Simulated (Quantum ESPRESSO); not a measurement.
Runs of Quantum ESPRESSO 7.5 on TiNi. The structure is cubic, space group Pm-3m (No. 221). The conventional cell has a = 2.988 Å, b = 2.988 Å, c = 2.988 Å, α = 90.00°, β = 90.00°, γ = 90.00°. Ni (site symmetry m-3m) has 8 Ti at 2.59 Å as nearest neighbours. Ti (site symmetry m-3m) has 8 Ni at 2.59 Å as nearest neighbours. The cell comes from a database or a generator and needn't be the stable form of this composition.

```csv
task,level,potentials or basis,spin,U,cell,k mesh,cutoff (eV),smearing,iterations,mixing beta,k mesh for the Wannier functions,form of the LDA correlation,start of the occupations,mesh quality,gap on the mesh (eV),pressure (GPa),moment (μB)
Wannier functions,PBEsol,GBRV 1.5 PBEsol,"collinear, ferromagnetic start",-,as given,7 × 7 × 7,612,fermi-dirac 0.05 eV,0,0.3,5 × 5 × 5,-,-,coarse,none,(a),0.00
energy-loss spectrum,LDA,PseudoDojo 0.4.1 SR LDA standard,off,-,as given,4 × 4 × 4,1333,cold 0.272 eV,300,0.5,-,PW92,-,coarse,none,-9.5,-
phonons,PBEsol,GBRV 1.5 PBEsol,"collinear, ferromagnetic start",-,relaxed,9 × 9 × 9,612,gaussian 0.2 eV,-,0.3,-,-,-,not flagged,none,-0.1,0.00
phonons,LDA,GBRV 1.5 LDA,"collinear, ferromagnetic start",-,relaxed,9 × 9 × 9,612,gaussian 0.2 eV,-,0.3,-,PZ81,-,not flagged,none,-0.1,0.00
Hubbard U by linear response,PBEsol+U,GBRV 1.5 PBEsol,"collinear, ferromagnetic start","Ni d U = 0.0001 eV, Ti d U = 0.0001 eV",as given,8 × 8 × 8,612,gaussian 0.2 eV,-,0.3,-,-,default,not flagged,none,-2.9,0.00
```

Question: Estimate the missing entries.

Answer: (a) -3.4.

Caveats: some runs use coarse meshes; the mesh is thin for the phonons of a metal (some runs); the Lanczos chain is short for so many electrons, so humps in the spectrum may be artefacts (some runs); the computed U isn't converged in cell size (some runs); the U is typed as a test and isn't derived for this compound (some runs).

A k mesh can miss the band edges.

A gap of «none» marks a metal or a gap under the smearing width.

Not every run made on this cell is shown here.

Timing: 5 timed runs behind this needed 3.5 to 9.9 min of wall time each (median 4.6 min), on one thread of Arm Neoverse V1 or Arm Neoverse V2. Among them: PBEsol phonon run, 7.5 min; LDA phonon run, 9.9 min. The times give a sense of scale, and aren't a controlled comparison. The hosts were shared with other jobs.
